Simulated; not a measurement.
Crystal: CdO.

```
CELL_PARAMETERS angstrom
3.64389 0.00000 0.00000
-1.82195 3.15571 0.00000
0.00000 0.00000 5.72849
ATOMIC_POSITIONS crystal
Cd 0.33333 0.66667 0.99866
Cd 0.66667 0.33333 0.49866
O 0.33333 0.66667 0.38624
O 0.66667 0.33333 0.88624
```

Measurements of this composition are mostly on another form, of space group No. 225.

Base run:

- Program: an electronic-structure code
- Functional: PBE
- Potentials or basis: built-in PAW
- Cutoff: 420 eV (not typed: the program's choice for these potentials)
- k mesh: 12 × 12 × 7
- Occupations: fermi-dirac, width 0.05 eV
- Spin: no spin polarisation

Its results: band gap on the k mesh none (metal or under the smearing width); pressure 2.5 GPa; largest force 0.007 eV/Å.

**Question.** After a change of settings the same cell gave: band gap on the k mesh 0.17 eV, direct; pressure -1.2 GPa; largest force 0.008 eV/Å. Which change was it?
A. functional from PBE to r2SCAN; cutoff from 420 eV (not typed: the program's choice for these potentials) to 500 eV (not typed: the program's choice for these potentials); k mesh from 12 × 12 × 7 to 8 × 8 × 5
B. functional from PBE to RPBE; k mesh from 12 × 12 × 7 to 8 × 8 × 5
C. cutoff from 420 eV (not typed: the program's choice for these potentials) to 350 eV; k mesh from 12 × 12 × 7 to 8 × 8 × 5

**Answer.** A.

Caveats: the PAW data sets come from PBE, with cores solved anew for the run's functional, which leaves a small shift of forces and pressure (some runs).

Wall time of the runs with 4 atoms in the input: PBE single point (2 runs), 1.9 to 5.6 s each; RPBE band structure, 11 s; r2SCAN band structure, 28 s. They ran on 2 threads of Arm Neoverse V1. Launch command: `dft run input.yaml --threads 2 --pin off --max-ram 5632MiB --backend cpu --events-out ev --progress --plain --runs-dir out`. This isn't a like-for-like benchmark. The hosts were shared, and the program was a development build.
